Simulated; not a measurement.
A 4-atom cell of MgCdTe2 (R3m) from a materials database at its r2SCAN geometry, run at 2 levels of theory. (Simulation; no magnetic order is allowed.)

The LDA input:
```yaml
crystal:
  lattice:
    - [2.305107529, 1.3308544524, 7.5003920234]
    - [-2.305107529, 1.3308544524, 7.5003920234]
    - [0.0, -2.6617089048, 7.5003920234]
  atoms:
    - { symbol: Mg, position: [0.5008354521, 0.5008354521, 0.5008354521] }
    - { symbol: Cd, position: [0.9994967281, 0.9994967281, 0.9994967281] }
    - { symbol: Te, position: [0.8733057961, 0.8733057961, 0.8733057961] }
    - { symbol: Te, position: [0.3763630236, 0.3763630236, 0.3763630236] }
kpoints:
  mp_grid: { grid: [6, 6, 6] }
  band_path:
    path:
      - [0.0, 0.0, 0.0]
      - [-0.5, -0.5, -0.5]
      - [-0.5, -0.1876561592, -0.8123438408]
      - [-0.1876561592, 0.1876561592, -0.5]
      - [0.0, 0.0, -0.5]
      - [0.0, 0.3438280796, -0.3438280796]
      - [-0.3438280796, 0.0, -0.6561719204]
      - [-0.5, 0.0, -0.5]
    npoints: 1
hamiltonian:
  xc: lda
scf:
  occupations: { method: fixed }
  n_extra_bands: 5
output:
  forces: true
  stress: true
  eigenvalues: true
```

Main results, then, where recorded, the levels near the gap in eV from the Fermi energy (columns number the bands from 0), one row a point of the path (Γ, T, H₂, H₀, L, S₀, S₂, F):
```
Crystal: 4 atoms, lattice volume = 138.057 Å³
Symmetry: 6 space group operations
Space group: R3m (ITA 160)
```
```
Basis set: ecut = 420 eV, 2713 PW (Γ), FFT grids on a1−a3, a2−a3, a3
Bands: 36, of which v1, the nominal top of the filled ones, is band 31 counted from 1 (30 counted from 0)
k-points: 32 of 216 (time reversal used)
Free energy (F): -23676.232154 eV
Fermi energy:    5.445165 eV
--- Forces (eV/Å), atoms counted from 1 ---
  atom   1  Mg      0.00000      0.00000      0.01207
  atom   2  Cd      0.00000      0.00000      0.00027
  atom   3  Te      0.00000      0.00000      0.13225
  atom   4  Te      0.00000      0.00000    -0.14461
--- Stress (GPa, compression-positive) ---
       -2.153101       0.000000       0.000000
        0.000000      -2.153101       0.000000
        0.000000       0.000000      -2.181926
  P = ⅓ Tr σ = -2.1627 GPa (-21.627 kbar)
```
```tsv
band_28	band_29	band_30	band_31	band_32	band_33
-0.074	0.000	0.000	1.079	2.431	4.880
-0.643	-0.161	-0.161	2.057	2.812	5.161
-2.115	-1.201	-1.159	3.007	3.647	4.894
-2.115	-1.201	-1.159	3.007	3.647	4.894
-1.704	-1.239	-1.061	3.056	3.229	4.524
-2.036	-1.272	-1.135	3.007	4.008	4.556
-2.036	-1.272	-1.135	3.007	4.008	4.556
-1.538	-0.643	-0.634	2.046	2.573	3.106
```

The LDA gap is direct at Γ: 1.08 eV.

PBE+SOC. Against the first input these blocks differ (the band path and keys that only write files left aside):
```yaml
hamiltonian:
  xc: pbe
scf:
  occupations: { method: fixed }
  n_extra_bands: 10
magnetization:
  noncollinear: true
  spin_orbit: true
```

```
Basis set: ecut = 420 eV, 2713 PW (Γ), FFT grids on a1−a2, a2, −a2+a3
Bands: 72, of which v1, the nominal top of the filled ones, is band 62 counted from 1 (61 counted from 0)
k-points: 32 of 216 (time reversal used)
Free energy (F): -24148.987486 eV
Fermi energy:    6.007716 eV
--- Forces (eV/Å), atoms counted from 1 ---
  atom   1  Mg      0.00000      0.00000      0.00130
  atom   2  Cd      0.00000      0.00000      0.00051
  atom   3  Te      0.00000      0.00000    -0.02903
  atom   4  Te      0.00000      0.00000      0.02722
--- Stress (GPa, compression-positive) ---
        0.891526       0.000000       0.000000
        0.000000       0.891526       0.000000
        0.000000       0.000000       0.891944
  P = ⅓ Tr σ = 0.8917 GPa (8.917 kbar)
```
```tsv
band_56	band_57	band_58	band_59	band_60	band_61	band_62	band_63	band_64	band_65	band_66	band_67
-0.780	-0.780	-0.064	-0.064	0.000	0.000	1.053	1.053	2.327	2.327	4.547	4.547
-0.677	-0.677	-0.675	-0.675	-0.166	-0.166	1.976	1.976	2.700	2.700	4.999	4.999
-2.314	-2.261	-1.479	-1.433	-1.385	-1.376	2.822	2.892	3.485	3.509	4.636	4.808
-2.314	-2.261	-1.479	-1.433	-1.385	-1.376	2.822	2.892	3.485	3.509	4.636	4.808
-1.958	-1.958	-1.478	-1.478	-1.268	-1.268	2.918	2.918	3.072	3.072	4.357	4.357
-2.431	-2.174	-1.555	-1.450	-1.395	-1.363	2.832	2.883	3.780	3.914	4.368	4.439
-2.431	-2.174	-1.555	-1.450	-1.395	-1.363	2.832	2.883	3.780	3.914	4.368	4.439
-1.633	-1.633	-1.171	-1.171	-0.662	-0.662	1.940	1.940	2.442	2.442	2.950	2.950
```

PBE+SOC gives a direct gap of 1.05 eV at Γ. With the atoms held, the mean pressure is +0.89 GPa (compression positive).

Totals of different functionals, or with and without spin-orbit coupling, can't be compared.

Only the levels marked +SOC include spin-orbit coupling.

Run times: 5 timed runs behind this (inputs of 4 atoms) took 4 to 36 s of wall time each (median 27 s), on 2 threads of Intel Xeon 6975P-C (Granite Rapids) or Intel Xeon Platinum 8259CL (Skylake/Cascade Lake). For example: LDA single point, 4 s; PBE band structure, 7.5 s; r2SCAN relaxation, 32 s; PBE relaxation, 36 s. Launch command: `dft run input.yaml --threads 2 --pin off --max-ram 2211MiB --backend cpu --events-out ev --progress --plain --runs-dir out`. The times give a sense of scale, and aren't a controlled comparison. The hosts were shared, so the times are rough. The program was a development build.
